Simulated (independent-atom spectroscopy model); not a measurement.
**Simulated characterisation of CaNi₂As₂**

Density 6.234 g/cm³ (from a DFT-relaxed cell); formula mass 307 g/mol; mass fractions Ca 13.0 %, Ni 38.2 %, As 48.8 %.

**Photoelectron survey.** Simulated without chemical shifts from Dirac-Slater cross sections, dipole angular factors and TPP-2M paths; analyser transmission is flat. The TPP-2M gap parameter is set to 0, which shortens the paths if the solid is an insulator. At this photon energy non-dipole terms are ignored and TPP-2M is extrapolated. Listed are full shells bound by more than 14 eV, with kinetic energy above 150 eV and area above 1 % of the strongest (a doublet is listed only if both partners pass the cuts on binding and kinetic energy, and then whole if its stronger partner passes 1 %); Auger lines and the 2s levels of N, O and F are left out, and shallow levels are bands in real solids.

Conditions: photon energy 9251.7 eV, 54.7° between source and analyser.

```csv
binding energy (eV),assignment,relative intensity
66.2,Ni 3p3/2,2.7
68.0,Ni 3p1/2,1.5
110.8,Ni 3s,6.7
141.2,As 3p3/2,6.8
146.2,As 3p1/2,3.8
204.7,As 3s,11.7
346.2,Ca 2p3/2,1.5
349.7,Ca 2p1/2,0.81
438.4,Ca 2s,6.9
852.7,Ni 2p3/2,19.5
870.0,Ni 2p1/2,10.6
1008.6,Ni 2s,42.2
1323.6,As 2p3/2,43.8
1359.1,As 2p1/2,24.2
1527.0,As 2s,66.5
4038.5,Ca 1s,63.5
8333.0,Ni 1s,100.0
```

**X-ray fluorescence.** Simulated primary fluorescence of a thick homogeneous sample (Sherman equation, xraylib cascade cross sections); no secondary enhancement or detector response. Only a fixed set of main lines is modelled (Kα, Kβ; from Sc Lℓ, Lη, Lα, Lβ1-4,6,15, Lγ1-3; from Gd Mα and Mβ, which are rough), and Siegbahn partners within 80 eV are merged at their weighted mean. Lines under 1 keV or 0.3 % are left out.

Conditions: 8.048 keV photons, incidence 45°, take-off 45° from the surface.

```
energy (keV)  assignment  relative intensity  depth (μm)
       1.282    As Lα1,2                 1.6        0.34
       1.317      As Lβ1                0.77        0.36
       3.690    Ca Kα1,2               100.0         2.1
       4.013    Ca Kβ1,3                15.2         2.5
```

The depth is the 1/e sampling depth of each line in this geometry.

**Electron mean free paths.** Calculated: TPP-2M for λ, Dirac partial waves of free atoms for elastic scattering, and the effective attenuation length L = λ(1 − 0.738 ω), ω being the single-scattering albedo. The TPP-2M gap parameter is set to 0, which shortens the paths if the solid is an insulator. Both formulas are extrapolated above 2 keV.

TPP-2M valence count per formula unit: 32; free-electron plasmon energy 23.2 eV.

| energy (eV) | inelastic λ (nm) | elastic (nm) | transport (nm) | albedo | attenuation length (nm) |
| --- | --- | --- | --- | --- | --- |
| 200 | 0.637 | 0.392 | 1.02 | 0.385 | 0.456 |
| 300 | 0.801 | 0.470 | 1.36 | 0.370 | 0.582 |
| 500 | 1.12 | 0.610 | 2.24 | 0.333 | 0.842 |
| 1510 | 2.53 | 1.14 | 8.93 | 0.221 | 2.12 |
| 2000 | 3.16 | 1.35 | 13.3 | 0.192 | 2.71 |
| 2510 | 3.78 | 1.56 | 18.5 | 0.170 | 3.31 |
| 3000 | 4.37 | 1.74 | 24.0 | 0.154 | 3.87 |
| 10000 | 11.9 | 4.00 | 157 | 0.070 | 11.3 |

**Core-loss edges.** Simulated for a thin specimen: atoms × partial cross section (first Born approximation, Dirac-Hartree-Slater continuum), single scattering, no white lines or giant resonances. Listed are K, p, d and f edges from 35 to 3200 eV; where a pair is split by more than 0.35 of the window only the lower edge is given, and overlap of windows is ignored.

Conditions: 80 keV beam, collection semi-angle 50 mrad, window 200 eV.

```
edge (eV)  assignment  relative intensity  cross section (b)
       42     As M4,5               100.0             513000
       66     Ni M2,3                18.1              92600
      141     As M2,3                 8.2              42000
      346     Ca L2,3                 3.6              37400
      853     Ni L2,3                 1.3               6440
     1324     As L2,3                0.46               2360
```
